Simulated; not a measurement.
## One input, then a changed one: CaPd

First run: DFT, PBEsol, all-electron PAW with datasets made for the crystal, scalar-relativistic.

Command: `dft run input.yaml --threads 1 --pin off --max-ram 2048MiB --backend cpu --events-out ev --progress --plain --runs-dir out` It took 42 s on 1 thread of Arm Neoverse V2 (shared host), peak memory 0.82 GiB.

```yaml
crystal:
  lattice:
    - [3.50568548, 0.0, 0.0]
    - [0.0, 3.50568548, 0.0]
    - [0.0, 0.0, 3.50568548]
  atoms:
    - { symbol: Ca, position: [-0.09, -0.09, -0.09] }
    - { symbol: Pd, position: [0.59, 0.59, 0.59] }
kpoints:
  mp_grid: { grid: [9, 9, 9] }
scf:
  occupations: { method: fermi_dirac, width: 0.05 }
hamiltonian:
  xc: pbesol
  pseudopotentials: { kind: all_electron, datasets: crystal }
output:
  forces: true
  stress: true
  eigenvalues: true
  efg: { contact_densities: true }
```

The cell is Materials Project entry mp-213, used as a structure alone.

This run: one bond, the shortest of the undistorted cell, set to 1.943 Å.

It converges in 10 SCF iterations at a pressure of 23.8 GPa, largest force 9.070 eV/Å.

A second input differs as follows:

```diff
 kpoints:
-  mp_grid: { grid: [9, 9, 9] }
+  mp_grid: { grid: [1, 1, 1] }
 scf:
   occupations: { method: fermi_dirac, width: 0.05 }
+  max_iter: 50
 hamiltonian:
```

What is wrong with it, and what does the program do?

The change was made to test one k-point for a small cell. The run converges in 9 SCF iterations at a pressure of 11.21 GPa, largest force 9.744 eV/Å, free energy -3.16 eV/atom against the first run's. Compare each number with the sound run's before taking it for a property of the system. The log ends:
```
       16.090410      11.207977      16.090410
       16.090410      16.090410      11.207977
  P = ⅓ Tr σ = 11.2080 GPa (112.080 kbar)
--- PAW observables at the nuclei: V_zz in 10²¹ V/m², potentials from the cell's mean, atoms counted from 1 ---
  atom   1  Ca V_zz =    +4.166246   η = 0.0000   by run symmetry: allowed
            electrostatic potential = -2218.220536 V   contact ρ = 41197.103268 e/Å³
  atom   2  Pd V_zz =    +9.093121   η = 0.0000   by run symmetry: allowed
            electrostatic potential = -7244.133434 V   contact ρ = 864382.602305 e/Å³
--- Band table (eV) ---
  k-point 0: bands = ["-72.3178", "-38.7054", "-37.9271", "-37.9271", "-27.0705", "-8.6471", "-8.2388", "-8.2388", "7.3102", "8.1479", "8.1479", "9.5829", "9.5829", "9.6524", "14.8139", "14.8139"]
```
